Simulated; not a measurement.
Rb2O2 (Immm) from a database structure, relaxed with r2SCAN in a PAW code. The symmetry is Immm (No. 71, orthorhombic); a = 4.180 Å, b = 5.988 Å, c = 7.064 Å in the conventional setting, 22.10 Å³ an atom. Rb is surrounded by 6 O at 2.81–2.88 Å; O is surrounded by 1 O at 1.51 Å and 6 Rb at 2.81–2.88 Å.

The axes x, y and z are those of this cell:
```
CELL_PARAMETERS angstrom
-2.08999 2.99397 3.53194
2.08999 -2.99397 3.53194
2.08999 2.99397 -3.53194
ATOMIC_POSITIONS crystal
Rb 0.25622 0.25622 0.00000
Rb 0.74378 0.74378 0.00000
O 0.62573 0.00000 0.62573
O 0.37427 0.00000 0.37427
```

Unstrained: The PBE gap is indirect, 1.865 eV (Γ to Γ–Y₀ (0.30 of the way from Γ)), below the direct gap of 1.954 eV at Γ–Y₀ (0.20 of the way from Γ). With r2SCAN the valence top lies at Γ and the conduction bottom at Γ–Y₀ (0.30 of the way from Γ), 2.255 eV higher; the smallest vertical gap, at Γ–Y₀ (0.20 of the way from Γ), is 2.345 eV. With HSE06 the valence top lies at Γ and the conduction bottom at Γ–Y₀ (0.30 of the way from Γ), 3.394 eV higher; the smallest vertical gap, at Γ–Y₀ (0.20 of the way from Γ), is 3.469 eV. Meshes: PBE 8×8×8, r2SCAN 8×8×8, HSE06 6×6×6. Strains are changes of length per length, and xy shears are angles. After each strain the atoms were relaxed again with r2SCAN within the symmetry that the strain leaves, so tilts or polar shifts that break it weren't tested; points keep the names that they have in the unstrained zone. Calculated for a static, non-magnetic cell.

Problem. Apply isotropic +5.64 % on every length. How far does the gap move, against the unstrained cell?

Solution. PBE: the gap goes from 1.865 to 1.482 eV (-0.383 eV); the edges go from Γ → Γ–Y₀ (0.30) to Γ → Γ–Y₀ (0.25). r2SCAN: the gap goes from 2.255 to 1.864 eV (-0.391 eV); the edges go from Γ → Γ–Y₀ (0.30) to Γ → Γ–Y₀ (0.25). HSE06: the gap goes from 3.394 to 2.926 eV (-0.468 eV); the edges go from Γ → Γ–Y₀ (0.30) to Γ → Γ–Y₀ (0.20). The r2SCAN energy rises by 45.6 meV an atom.

Problem. Apply isotropic +1.55 % on every length. How far does the gap move, against the unstrained cell?

Solution. PBE: the gap goes from 1.865 to 1.761 eV (-0.104 eV); the edges go from Γ → Γ–Y₀ (0.30) to Γ → Γ–Y₀ (0.29). r2SCAN: the gap goes from 2.255 to 2.149 eV (-0.106 eV); the edges go from Γ → Γ–Y₀ (0.30) to Γ → Γ–Y₀ (0.29). HSE06: the gap goes from 3.394 to 3.268 eV (-0.126 eV); the edges go from Γ → Γ–Y₀ (0.30) to Γ → Γ–Y₀ (0.29). The r2SCAN energy rises by 4.2 meV an atom.

Problem. Estimate what xy shear, engineering strain (angle) +2.12 % does to the gap.

Solution. PBE: the gap goes from 1.865 to 1.867 eV (+0.002 eV). r2SCAN: the gap goes from 2.255 to 2.258 eV (+0.003 eV). HSE06: the gap goes from 3.394 to 3.397 eV (+0.003 eV). The r2SCAN energy rises by 0.3 meV an atom.

Problem. Estimate what uniaxial -3.33 % along y, other directions held does to the gap.

Solution. PBE: the gap goes from 1.865 to 1.948 eV (+0.083 eV). r2SCAN: the gap goes from 2.255 to 2.330 eV (+0.075 eV). HSE06: the gap goes from 3.394 to 3.493 eV (+0.099 eV). The r2SCAN energy rises by 4.5 meV an atom.

Where an edge lies off the special points, it is a point of the mesh or the k point where a search put PBE's edge or least direct gap, reused for the other functionals, whose own edges may lie a little apart.

Wall time of the runs with 4 atoms in the input: PBE single point (5 runs), 2.7 to 4.3 s each; r2SCAN single point (5 runs), 7.1 to 12 s each; HSE06 single point (5 runs), 1.7 to 2.3 min each. They ran on 4 threads of Arm Neoverse V1. Launch command: `dft run input.yaml --threads 4 --pin off --max-ram 4608MiB --backend cpu --events-out ev --progress --plain --runs-dir out`. The times give a sense of scale, and aren't a controlled comparison. The hosts were shared with other jobs. The program was a development build.
